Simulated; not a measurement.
Wanted: the native input for a run.

```
Task                                : band structure
Functional                          : r2SCAN
Potentials or basis                 : built-in PAW
Cutoff                              : 500 eV (not typed: the program's choice for these potentials)
k mesh                              : 5 × 5 × 5
Occupations                         : fermi-dirac, width 0.05 eV
Spin                                : no spin polarisation
Path                                : [["G", "P", "Z", "Q", "G", "F", "P1", "Q1", "L", "Z"]]
Points for each segment of the path : 10
```

The system is SiO2.

```
Si O
1.0
     3.97557    2.29530    2.61654
    -3.97557    2.29530    2.61654
     0.00000   -4.59060    2.61654
Si O
3 6
Direct
  0.28433 0.50000 0.71567
  0.50000 0.71567 0.28433
  0.71567 0.28433 0.50000
  0.33352 0.66648 0.00000
  0.66648 0.00000 0.33352
  0.00000 0.33352 0.66648
  0.69051 0.50000 0.30949
  0.50000 0.30949 0.69051
  0.30949 0.69051 0.50000
```

The cell comes from a database or a generator and needn't be the stable form of this composition.

One way to write it, as run:

input.yaml

```yaml
crystal:
  lattice:
    - [3.9755720963, 2.29529762, 2.6165425814]
    - [-3.9755720963, 2.29529762, 2.6165425814]
    - [0.0, -4.59059524, 2.6165425814]
  atoms:
    - { symbol: Si, position: [0.28432908, 0.5, 0.71567092] }
    - { symbol: Si, position: [0.5, 0.71567092, 0.28432908] }
    - { symbol: Si, position: [0.71567092, 0.28432908, 0.5] }
    - { symbol: O, position: [0.333518335, 0.666481665, 0.0] }
    - { symbol: O, position: [0.666481665, 0.0, 0.333518335] }
    - { symbol: O, position: [0.0, 0.333518335, 0.666481665] }
    - { symbol: O, position: [0.69051177, 0.5, 0.30948823] }
    - { symbol: O, position: [0.5, 0.30948823, 0.69051177] }
    - { symbol: O, position: [0.30948823, 0.69051177, 0.5] }
hamiltonian:
  xc: r2scan
  pseudopotentials: { kind: paw }
kpoints:
  mp_grid: { grid: [5, 5, 5] }
  band_path:
    path:
      - [0.0, 0.0, 0.0]
      - [0.4416253284, -0.5583746716, 0.4416253284]
      - [0.5, -0.5, 0.5]
      - [0.3832506568, 0.3832506568, 0.3832506568]
      - [0.0, 0.0, 0.0]
      - [0.5, -0.5, 0.0]
      - [0.5583746716, -0.4416253284, -0.4416253284]
      - [0.6167493432, -0.3832506568, -0.3832506568]
      - [0.5, 0.0, 0.0]
      - [0.5, -0.5, 0.5]
    npoints: 10
scf:
  occupations: { method: fermi_dirac, width: 0.05 }
  n_extra_bands: 22
output:
  forces: true
  stress: true
  eigenvalues: true
  fatbands: false
  write_density: true
  write_potential: true
  elf: true
  volumetric_format: npy
```

Potentials or basis: built-in PAW.

Command:

```sh
$ dft run input.yaml --threads 4 --pin off --max-ram 11264MiB --backend cpu --events-out ev --progress --plain --runs-dir out
```

It gave:

| Quantity | Value |
| --- | --- |
| Pressure | 0.0 GPa |
| Largest force | 0.097 eV/Å |
| Band gap on the k mesh | 6.36 eV, indirect (least direct gap 6.37 eV) |
| Band gap along the path | 6.36 eV, indirect (least direct gap 6.37 eV) |

Caveat: the PAW data sets come from PBE, with cores solved anew for the run's functional, which leaves a small shift of forces and pressure.

Wall time 42 s on 4 threads of Arm Neoverse N1 (shared host), peak memory 0.9 GiB.
